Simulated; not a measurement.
## Ti6Ge5: a ladder of calculations

Cell of run 1: a refined structure from the COD.

```cif
data_Ti6Ge5
_symmetry_space_group_name_H-M 'Ibam'
_symmetry_Int_Tables_number 72
_cell_length_a 7.9540
_cell_length_b 16.9150
_cell_length_c 5.2330
_cell_angle_alpha 90.000
_cell_angle_beta 90.000
_cell_angle_gamma 90.000
loop_
_atom_site_label
_atom_site_type_symbol
_atom_site_symmetry_multiplicity
_atom_site_Wyckoff_symbol
_atom_site_fract_x
_atom_site_fract_y
_atom_site_fract_z
Ti1 Ti 8 j 0.1149 0.1413 0.0000
Ti5 Ti 8 j 0.2424 0.4375 0.0000
Ti9 Ti 8 g 0.5000 0.8086 0.2500
Ge13 Ge 8 j 0.2993 0.2890 0.0000
Ge17 Ge 8 j 0.4041 0.0679 0.0000
Ge21 Ge 4 a 0.0000 0.0000 0.7500
```

One atom of each set is listed; the run and its k-mesh use a cell of 22 atoms with edges of 9.71, 9.71, 9.71 Å.

Relaxed positions (PBE, cell held):

Ti1 (0.1126, 0.1417, 0.0000)
Ti5 (0.2423, 0.4369, 0.0000)
Ti9 (0.5000, 0.8085, 0.2500)
Ge13 (0.2992, 0.2889, 0.0000)
Ge17 (0.4025, 0.0679, 0.0000)
Ge21 (0.0000, 0.0000, 0.7500)

All runs are DFT with the program (plane waves and PAW, scalar-relativistic unless spin–orbit coupling is named, Γ-centred meshes, Fermi–Dirac smearing where given) in this cell.

Run 1: PBE, atoms as given; 420 eV, 8×8×8 k-points, smearing 0.02 eV.
Run 2: PBE, atoms relaxed; 420 eV, 8×8×8 k-points, smearing 0.05 eV.
Run 3: r2SCAN, at the relaxed atoms; 500 eV, 8×8×8 k-points, smearing 0.05 eV.
Run 4: LDA, at the relaxed atoms; 420 eV, 8×8×8 k-points, smearing 0.05 eV.
Run 5: PBEsol, at the relaxed atoms; 420 eV, 8×8×8 k-points, smearing 0.05 eV.

```
run  Ti5 V_zz (η)  Ti9 V_zz (η)  Ge13 V_zz (η)  Ge17 V_zz (η)  Ge21 V_zz (η)
  1  -2.40 (0.69)  -3.03 (0.85)  -11.11 (0.55)  -11.21 (0.18)  -10.04 (0.89)
  2             ?             ?              ?              ?              ?
  3  -2.40 (0.66)  -3.01 (0.91)  -11.71 (0.59)  -11.56 (0.12)  -10.54 (0.95)
  4  -2.48 (0.65)  -2.99 (0.93)  -11.20 (0.58)  -11.21 (0.12)  -10.07 (0.91)
  5  -2.40 (0.65)  -2.91 (0.93)  -11.11 (0.58)  -11.06 (0.13)   -9.89 (0.90)
```

V_zz in 10²¹ V/m²; 5 of the 6 sets of like atoms are followed.

Q: Estimate the row of run 2.

A: Ti5: -2.44 (0.67); Ti9: -2.99 (0.92); Ge13: -11.17 (0.58); Ge17: -11.11 (0.13); Ge21: -9.92 (0.92). It lies nearest to run 5, from whose tensors on these sites it differs by 0.11 at most (largest principal value of the difference, on Ge21). Taken one at a time, the functional (between the two that differ most) moves the tensors on these sites by up to 0.91 (largest principal value of the change, on Ge21), the positions of the atoms (as given or relaxed) by 0.37 (Ge17).

In runs 1, 2, 3, 4, 5 there is no gap above 0.1 eV, so the gradients can move by 10 % or more with the k-mesh. The cell isn't the equilibrium one in run 4 (calculated pressure -8 GPa), and the entry's cell may itself be off.

Time and hardware: 5 timed runs behind this (inputs of 22 atoms) took 2.7 to 6.7 min of wall time each (median 2.8 min), on 4 threads of Arm Neoverse V1. Launch command: `dft run input.yaml --threads 4 --pin off --max-ram 8192MiB --backend cpu --events-out ev --progress --plain --runs-dir out`. The hosts were shared, so the times are rough. The program was a development build.
